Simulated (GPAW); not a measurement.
MnNi3:

```xyz
4
Lattice="3.5930 0.0000 0.0000 0.0000 3.5930 0.0000 0.0000 0.0000 3.5930" Properties=species:S:1:pos:R:3 pbc="T T T"
Ni    1.7965    1.7965    0.0000
Ni    1.7965    0.0000    1.7965
Ni    0.0000    1.7965    1.7965
Mn    0.0000    0.0000    0.0000
```

Base run:

```yaml
Program: GPAW 26.7.0
Functional: PBEsol
Potentials_or_basis: PAW data sets generated in the run's folder for this functional
Cutoff: 600 eV
Basis: pw
k_mesh: 6 × 6 × 6
Occupations: fermi-dirac, width 0.05 eV
Spin: collinear spin, ferromagnetic start
Starting_moments: "[1.0, 1.0, 1.0, 4.0] μB"
Hubbard_terms: Mn d U = 3 eV
```

Its results: pressure -3.2 GPa; net moment 5.44 μB per cell; site moments Ni +0.52; Mn +3.88 μB.

**Question.** The run is repeated on the same cell with these changes: hubbard terms from Mn d U = 3 eV to Mn d U = 4 eV. What comes out?

**Answer.** Pressure -0.7 GPa; net moment 5.66 μB per cell; site moments Ni +0.54; Mn +4.04 μB.

Caveats: the stock nickel data set gives pressures a few GPa off other programs; the U is typed as a test and isn't derived for this compound.

Not every run made on this cell is shown here.

Time and hardware: of two timed runs behind this (PBEsol+U band structure; inputs of 4 atoms), the shorter took 2.1 min of wall time and the longer 2.2 min, on one thread of Intel Xeon 6975P-C (Granite Rapids). The hosts were shared with other jobs.
